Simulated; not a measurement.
**Calculated gradients around a point defect for BAs with Zr replacing B**

Defect: Zr replacing B, cell charge +1, 54 atoms; a supercell of BAs (zinc blende type, F-43m) built from an entry of the Crystallography Open Database (COD), with the ions relaxed around the defect (PBE).

Space group F-43m (No. 216); a = 14.3310 Å.

```
site  Wyckoff  site symmetry       x       y       z
  Zr       4a           -43m  0.0000  0.0000  0.0000
  B2      48h            ..m  0.1693  0.0015  0.1693
  B5      16e            .3m  0.3337  0.8337  0.1663
  B9      16e            .3m  0.6667  0.6667  0.3333
 B15      24f           2.mm  0.5000  0.6664  0.5000
As28      16e            .3m  0.0986  0.9014  0.0986
As29      24g           2.mm  0.2500  0.9174  0.2500
As33      48h            ..m  0.5832  0.7493  0.4168
As41      16e            .3m  0.4168  0.5832  0.4168
As54       4c           -43m  0.7500  0.2500  0.7500
```

One atom of each set is listed; the run and its k-mesh use a cell of 54 atoms with edges of 10.13, 10.13, 10.13 Å.

All values are calculated (DFT, PBE, plane waves and PAW, scalar-relativistic, 420 eV cutoff, Γ-centred 2×2×2 k-points, Fermi–Dirac smearing 0.01 eV, cell charge +1), not measured.

Conventions: |V_zz| ≥ |V_yy| ≥ |V_xx|, η = (V_xx − V_yy)/V_zz, C_Q = eQV_zz/h.

Moments used: Q(91Zr) = -176.0 mb; Q(75As) = 311.0 mb; Q(11B) = 40.59 mb.

Task: What gradients do the nuclei at and around the defect feel?

Result: The run is not spin-polarised.

```csv
site,atoms alike,distance (Å),V_zz (10²¹ V/m²),η,C_Q (MHz)
Zr,1,0.00,0.00,–,0
As28,4,2.45,-16.71,0.00,-126
B2,12,3.43,0.36,0.24,0.351
As33,12,3.97,1.46,0.86,11.0
B15,6,4.78,-0.041,0.29,-0.040
As29,6,5.20,-1.28,0.24,-9.59
B5,4,5.85,-0.093,0.00,-0.091
As41,4,6.21,-0.13,0.00,-1.000
```

The nearest sites are listed, then the nearest (where missing) and the farthest of each element: 8 of 10 sites, with |V_zz| up to 0.021 on the others.

In the pure host every site is cubic and has no gradient, so all of these come from the defect and its images; values under about 0.05 can also be noise of the relaxation.

The impurity has 4 As at 2.45 Å.

The defect repeats with the cell of 54 atoms, so it feels its images. As29, B5 and As41 lie about as near to a second image as to the first, so V_zz and η there (zeros too) aren't those beside a lone defect. The relaxation keeps the site symmetry -43m of the start, so the impurity can't leave its site; a start off the site could end lower. A uniform background compensates the cell's charge. Without spin–orbit coupling (the program notes it for Zr) the gradients can shift by some per cent, and by up to a factor of two as the program warns. With a gap of 0.6 eV on this mesh, small gradients can still move by 0.1 × 10²¹ V/m² or more as the k-mesh gets denser. The cell keeps the host's lattice, and with the defect in it the PBE pressure is 8 GPa (in a charged cell this depends on the convention for the mean potential). Where η is near 1 the sign of V_zz means little.

Time and hardware: the run behind this (54 atoms in its input) took 5.1 min on one thread of Arm Neoverse V1. The command was `dft run input.yaml --threads 1 --pin off --max-ram 3072MiB --backend cpu --events-out ev --progress --plain --runs-dir out`. The machine was shared, so the time is rough. The program was a development build.
